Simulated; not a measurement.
Runs of the program on BN. Symmetry: R3m, No. 160, trigonal system. Conventional cell: a = 2.502 Å, b = 2.502 Å, c = 10.119 Å, α = 90.00°, β = 90.00°, γ = 120.00°. Around N (site symmetry 3m) lie 3 B at 1.44 Å. B (site symmetry 3m) is surrounded by 3 N at 1.44 Å. The cell is a database's computed one.

```tsv
task	level	cell	points for each segment of the path	gap on the mesh (eV)	pressure (GPa)	relaxed volume (Å³/atom)
band structure	RPBE	as given	14	4.40	7.4	-
band structure	PBEsol	as given	14	4.19	(a)	-
relaxation of cell and atoms	LDA	relaxed	-	4.04	0.0	8.65
band structure	revPBE	as given	14	(b)	(c)	-
relaxation of cell and atoms	RPBE	relaxed	-	4.26	0.0	13.32
relaxation of cell and atoms	PBEsol	relaxed	-	4.24	0.0	9.45
band structure	LDA	as given	14	4.11	-4.2	-
```

Alike in all rows: potentials or basis built-in PAW; no spin polarisation; k mesh 12 × 12 × 12; cutoff (eV) 420; smearing fermi-dirac 0.05 eV.

Task: Estimate the missing entries.

Result: (a) 0.7; (b) 4.37; (c) 6.5.

Caveats: the PAW data sets come from PBE, with cores solved anew for the run's functional, which leaves a small shift of forces and pressure; the plane-wave basis is chosen anew once the cell has moved, so the energies of steps on either side of that aren't comparable (some runs); the volume moved by over 15 % (some runs); the k mesh misses the band edges, so the gap on the mesh is wider than the one along the path (some runs).

Runs at the PBE level aren't shown here.

Wall times with 2 atoms in the input: LDA band structure, 2.8 s; revPBE band structure, 3 s; PBEsol band structure, 3.1 s; RPBE band structure, 3.2 s; PBEsol cell relaxation, 21 s; LDA cell relaxation, 22 s; RPBE cell relaxation, 93 s. They ran on 2 threads of Arm Neoverse V2. This isn't a like-for-like benchmark. The hosts were shared with other jobs. The program was a development build.
